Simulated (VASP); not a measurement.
# SrFeO3: relaxation of cell and atoms with PBE

Crystal: SrFeO3.

```xyz
5
Lattice="3.8288 0.0000 0.0000 0.0000 3.8288 0.0000 0.0000 0.0000 3.8288" Properties=species:S:1:pos:R:3 pbc="T T T"
Sr    0.0000    0.0000    0.0000
Fe    1.9144    1.9144    1.9144
O     1.9144    1.9144    0.0000
O     1.9144    0.0000    1.9144
O     0.0000    1.9144    1.9144
```

The cell is a database's computed one.

```json
{"Program": "VASP 6.6.1", "Task": "relaxation of cell and atoms", "Functional": "PBE", "Potentials or basis": "VASP PAW PBE potentials, release 64 (Sr_sv, Fe, O)", "Cutoff": "600 eV", "k mesh": "5 × 5 × 5", "Occupations": "fermi-dirac, width 0.05 eV", "Spin": "collinear spin, ferromagnetic start", "Starting moments": "[0.0, 3.0, 0.0, 0.0, 0.0] μB", "Further INCAR settings": "ALGO = Normal; EDIFF = 1e-06; IBRION = 2; EDIFFG = -0.01; NSW = 40; ISIF = 3"}
```

```yaml
Relaxed_volume: 11.30 Å³/atom
Relaxed_cell: a = 3.837 Å, b = 3.837 Å, c = 3.837 Å, α = 90.00°, β = 90.00°, γ = 90.00°
Space_group_after_relaxing_to_0.05_Å: Pm-3m (No. 221)
Energy_gained_by_relaxing: 0.2 meV/atom
Ionic_steps: 3
Pressure_after_relaxing: 0.0 GPa
Band_gap_on_the_k_mesh: none (metal or under the smearing width)
Net_moment: 3.10 μB per cell
Site_moments: Sr +0.01; Fe +2.60; O +0.11 μB
Valence_electrons_inside_the_program's_atomic_spheres: Sr 8.02; Fe 7.15; O 4.99
```

The path:
| step | energy change (eV) | largest force (eV/Å) | pressure (GPa) | volume (Å³) |
| --- | --- | --- | --- | --- |
| 1 | 0.0000 | 0.0000 | 1.05 | 56.13 |
| 2 | -0.0008 | 0.0000 | -0.64 | 56.73 |
| 3 | -0.0012 | 0.0000 | 0.00 | 56.51 |

Final structure:
```cif
data_structure
_symmetry_space_group_name_H-M 'P 1'
_symmetry_Int_Tables_number 1
_cell_length_a 3.8373
_cell_length_b 3.8373
_cell_length_c 3.8373
_cell_angle_alpha 90.000
_cell_angle_beta 90.000
_cell_angle_gamma 90.000
_cell_volume 56.51
loop_
_atom_site_label
_atom_site_type_symbol
_atom_site_fract_x
_atom_site_fract_y
_atom_site_fract_z
_atom_site_occupancy
Sr1 Sr 0.00000 0.00000 0.00000 1
Fe1 Fe 0.50000 0.50000 0.50000 1
O1 O 0.50000 0.50000 0.00000 1
O2 O 0.50000 0.00000 0.50000 1
O3 O 0.00000 0.50000 0.50000 1
```

Levels at points of the mesh, in eV from the Fermi level:
Spin up:
| k point | band 16 | band 17 | band 18 | band 19 | band 20 | band 21 | band 22 | band 23 | band 24 |
| --- | --- | --- | --- | --- | --- | --- | --- | --- | --- |
| (0.00, 0.00, 0.00) | -2.12 | -2.12 | -2.12 | -1.35 | -1.35 | -1.35 | 4.93 | 4.93 | 5.96 |
Spin down:
```tsv
k point	band 12	band 13	band 14	band 15	band 16	band 17	band 18	band 19	band 20	band 21
(0.00, 0.00, 0.00)	-1.78	-1.78	-1.16	-1.16	-1.16	-0.87	-0.87	-0.87	0.22	0.22
```

Wall time 50 s on 1 thread of Intel(R) Xeon(R) 6975P-C (Granite Rapids) (shared host), peak memory 0.22 GiB.

Caveat: a cell with one magnetic atom can't hold antiferromagnetic order, which such compounds often take; semilocal functionals often make such compounds metallic where correlation or magnetic order opens a gap, which also shifts bond lengths. With open d or f shells a metallic result of PBE can be an artefact of self-interaction; +U or a hybrid may open a gap.
